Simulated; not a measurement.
**SrTl: one input, then a changed one**

Structure from Materials Project entry mp-2434 (possibly hypothetical), not relaxed further. The listed cell was then made from it by scaling, straining or moving an atom.

First run: DFT, PBEsol, all-electron LAPW, scalar-relativistic.

Command: `dft run input.yaml --threads 1 --pin off --max-ram 2048MiB --backend cpu --events-out ev --progress --plain --runs-dir out` The run took 80 s on 1 thread of Arm Neoverse V1, on a shared host, peak memory 0.49 GiB.

```yaml
crystal:
  lattice:
    - [4.06285299, 0.0, 0.0]
    - [0.0, 4.06285299, 0.0]
    - [0.0, 0.0, 4.06285299]
  atoms:
    - { symbol: Sr, position: [0.0, 0.0, 0.0] }
    - { symbol: Tl, position: [0.5284209151, 0.5284209151, 0.5284209151] }
kpoints:
  mp_grid: { grid: [10, 10, 10] }
scf:
  occupations: { method: fermi_dirac, width: 0.05 }
hamiltonian:
  xc: pbesol
  pseudopotentials: { kind: all_electron, lapw: { basis_error: 0.00025 } }
output:
  forces: true
  stress: true
  eigenvalues: true
```

Result: converged; pressure -0.61 GPa; largest force 0.344 eV/Å; 10 SCF iterations.

No spin–orbit coupling, which matters for the heavy atoms here.

A second input differs as follows:

```diff
@@ -1,7 +1,7 @@
 crystal:
   lattice:
-    - [4.06285299, 0.0, 0.0]
-    - [0.0, 4.06285299, 0.0]
-    - [0.0, 0.0, 4.06285299]
+    - [2.14996836, 0.0, 0.0]
+    - [0.0, 2.14996836, 0.0]
+    - [0.0, 0.0, 2.14996836]
   atoms:
     - { symbol: Sr, position: [0.0, 0.0, 0.0] }
@@ -11,4 +11,5 @@
 scf:
   occupations: { method: fermi_dirac, width: 0.05 }
+  max_iter: 80
 hamiltonian:
   xc: pbesol
```

Question: What is wrong with it, and what does the program do?

Answer: The fault is a lattice far too small. The run converged; pressure 3940.8 GPa; largest force 27.644 eV/Å; 7 SCF iterations. The numbers describe a strongly squeezed or stretched cell, not the crystal at ambient pressure. The log ends:
```
  P = ⅓ Tr σ = 3940.7728 GPa (39407.728 kbar)
--- Band table (eV; the first three rows and the last of 116) ---
  k-point 0: bands = ["-724.7910", "-524.2888", "-524.2789", "-524.2789", "-289.2269", "-289.2269", "-289.2255", "-289.2153", "-289.2153", "-239.6259", "-162.2947", "-162.2702", "-162.2702", "-48.2785", "-34.5266", "-34.5018", "-34.5018", "-34.4763", "-34.4763", "-29.2096", "-29.2079", "-29.2079", "-29.1992", "-29.1992", "-29.1959", "-29.1940", "6.0928", "6.2049", "6.2049", "36.6911", "54.8247", "54.8247", "64.8113", "65.8069", "65.8069", "67.3948", "67.3948", "68.0387", "85.5991", "86.3188", "86.3188", "94.8383", "94.8383", "95.2873", "105.5056", "106.0591", "106.0591", "112.2924", "112.2924"]
  k-point 1: bands = ["-724.7910", "-524.2888", "-524.2789", "-524.2789", "-289.2269", "-289.2269", "-289.2255", "-289.2153", "-289.2153", "-239.6259", "-162.2947", "-162.2703", "-162.2702", "-48.2635", "-34.5273", "-34.5029", "-34.5019", "-34.4763", "-34.4733", "-29.2097", "-29.2079", "-29.2075", "-29.2000", "-29.1989", "-29.1957", "-29.1941", "5.9279", "6.1683", "6.2277", "37.1409", "54.9331", "54.9985", "63.1540", "63.5758", "65.6160", "66.6164", "69.7730", "70.1513", "84.1299", "86.0142", "87.9087", "95.2507", "95.4034", "97.7836", "103.1363", "103.4798", "103.8123", "111.0027", "115.5172"]
  k-point 2: bands = ["-724.7910", "-524.2888", "-524.2789", "-524.2789", "-289.2269", "-289.2269", "-289.2255", "-289.2153", "-289.2153", "-239.6258", "-162.2949", "-162.2706", "-162.2702", "-48.2241", "-34.5294", "-34.5058", "-34.5023", "-34.4764", "-34.4650", "-29.2105", "-29.2079", "-29.2063", "-29.2021", "-29.1981", "-29.1946", "-29.1938", "5.3690", "6.2208", "6.2878", "38.3995", "54.5225", "55.4839", "60.8468", "61.0697", "65.0799", "66.7037", "72.7465", "73.0915", "80.5700", "86.1872", "92.5357", "94.7152", "94.7489", "100.1887", "102.0956", "102.1461", "102.8871", "107.0523", "115.6573"]
  k-point 115: bands = ["-724.7910", "-524.2888", "-524.2789", "-524.2789", "-289.2268", "-289.2268", "-289.2255", "-289.2153", "-289.2153", "-239.6255", "-162.2962", "-162.2717", "-162.2717", "-47.8235", "-34.5478", "-34.5241", "-34.5241", "-34.4237", "-34.4237", "-29.2163", "-29.2090", "-29.2090", "-29.2011", "-29.1993", "-29.1993", "-29.1885", "4.7562", "4.8576", "4.8576", "47.1195", "48.4817", "48.4817", "50.7579", "72.2498", "72.2498", "76.5618", "76.7108", "76.7108", "81.5266", "81.5266", "81.9867", "93.7384", "110.1115", "110.1115", "110.1581", "110.8823", "110.8823", "114.6813", "114.6813"]
```
